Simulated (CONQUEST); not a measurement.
PtS:

```
Pt S
1.0
     3.49446    0.00000    0.00000
     0.00000    3.49446    0.00000
     0.00000    0.00000    6.11629
Pt S
2 2
Direct
  0.50000 0.00000 0.00000
  0.00000 0.50000 0.50000
  0.00000 0.00000 0.75000
  0.00000 0.00000 0.25000
```

The cell comes from a database or a generator and needn't be the stable form of this composition.

| Item | Value |
| --- | --- |
| Program | CONQUEST 1.3 |
| Task | single point |
| Functional | PBEsol |
| Potentials or basis | PseudoDojo NC PBEsol, DZP, grid cutoff 120 Ha |
| k mesh | 8 × 8 × 5 |
| Occupations | fermi-dirac, width 0.05 eV |
| Spin | no spin polarisation |

On this cell: pressure 0.4 GPa; largest force under 0.003 eV/Å; band gap on the k mesh 0.15 eV, direct.

The same run follows on a disturbed copy (atoms moved at random, drawn with an rms of 0.05 Å):

```
Pt S
1.0
     3.49446    0.00000    0.00000
     0.00000    3.49446    0.00000
     0.00000    0.00000    6.11629
Pt S
2 2
Direct
  0.51494 0.03214 0.99651
  0.00818 0.49434 0.49942
  0.98373 0.00116 0.74745
  0.99558 0.98112 0.24785
```

Task: What does the disturbed cell give?

Result: The energy moves by +50.5 meV/atom; pressure 0.7 GPa; largest force 2.206 eV/Å; band gap on the k mesh 0.14 eV, direct.

Forces in eV/Å, atoms in the order of the input:
```
Pt  -1.989 -0.903  0.308
Pt  -0.652 -0.613 -0.174
S    1.570  0.321 -0.097
S    1.054  1.159 -0.022
```

Stress tensor (GPa, compression positive):
```
 0.11 -0.51 -1.55
-0.51 -0.13 -2.33
-1.55 -2.33  2.20
```

Caveats: spin-orbit coupling is left out, which moves the levels of the heavy elements; an odd mesh through Γ misses points on the zone boundary, where band edges often lie; the basis of atomic orbitals isn't converged, which shifts pressures, moduli and gaps.

Cost: of two timed runs behind this (PBEsol single point), the shorter took 47 s of wall time and the longer 56 s, on one thread of Intel Xeon 6975P-C (Granite Rapids). Launch command: `OMP_NUM_THREADS=1 Conquest`. The hosts were shared with other jobs.
